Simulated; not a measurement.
**How the neighbours of one defect relax from host to host: Se in place of O**

Each run holds one such defect in a supercell of its host and relaxes the ions at the host's lattice; DFT with the program (plane waves and PAW, scalar-relativistic, PBE). A charged cell has a uniform background.

```
                   host  source of the cell  atoms in the cell  neighbours in the host (Å)  after relaxing (Å)  change (%)  gap on the mesh (eV)
           Al2O3 (Pbcn)                  MP                 40           4 Al at 1.89–2.03                   ?           ?                     ?
TiO2 (P4_2/mnm, rutile)                 COD                 36           3 Ti at 1.94–1.99           2.19–2.34       +16.8                   0.8
          ZrO2 (Pca2_1)                 COD                 48           4 Zr at 2.11–2.26           2.45–2.66       +15.6                   2.9
 HfO2 (Fm-3m, fluorite)                 COD                 24                4 Hf at 2.21                2.39        +8.1                   2.9
 CaO (Fm-3m, rock salt)                 COD                 54                6 Ca at 2.41                2.61        +8.5                   3.3
```

**Question.** Estimate the withheld values for Al2O3 (Pbcn).

**Answer.** after relaxing (Å): 2.18–2.27; change (%): +13.2; gap on the mesh (eV): 4.1. The neighbours move outwards in every host. The change is +16.8 % in TiO2 (P4_2/mnm, rutile) at one end and +8.1 % in HfO2 (Fm-3m, fluorite) at the other. The rank correlation of the change with the host's own bond length is -0.72.

A straight line through the other 4 rows, relaxed distance = 0.914 + 0.703 × host's bond length (rms miss 0.06 Å), gives 2.29 Å for host's bond length = 1.96, outside the range of the rows; the run gives 2.22 Å, no farther from the line than the rows themselves.

The perfect cells hold 24 to 54 atoms, so the defects feel their images. The calculated pressure of the neutral cells reaches 17 GPa. The atoms started on their sites, so minima off the site may be missed. Runs in which the defect rebuilt its surroundings (a neighbour moved by more than 0.75 Å, or the shell split) are left out, so the table shows the tamer cases. This high-symmetry form of HfO2 is unstable when cold, to shifts of the oxygen columns, towards the tetragonal form, which the symmetry of the start holds back wholly or in part.

Timing: 5 timed runs behind this (inputs of 24 to 54 atoms) took 3.4 to 7.1 min of wall time each (median 5.8 min), on 1 to 4 threads of various AMD EPYC, Arm Neoverse and Intel Xeon processors. Launch command of the longest: `dft run input.yaml --threads 4 --pin off --max-ram 8192MiB --backend cpu --events-out ev --progress --plain --runs-dir out`. The machines were shared with other jobs. The program was a development build.
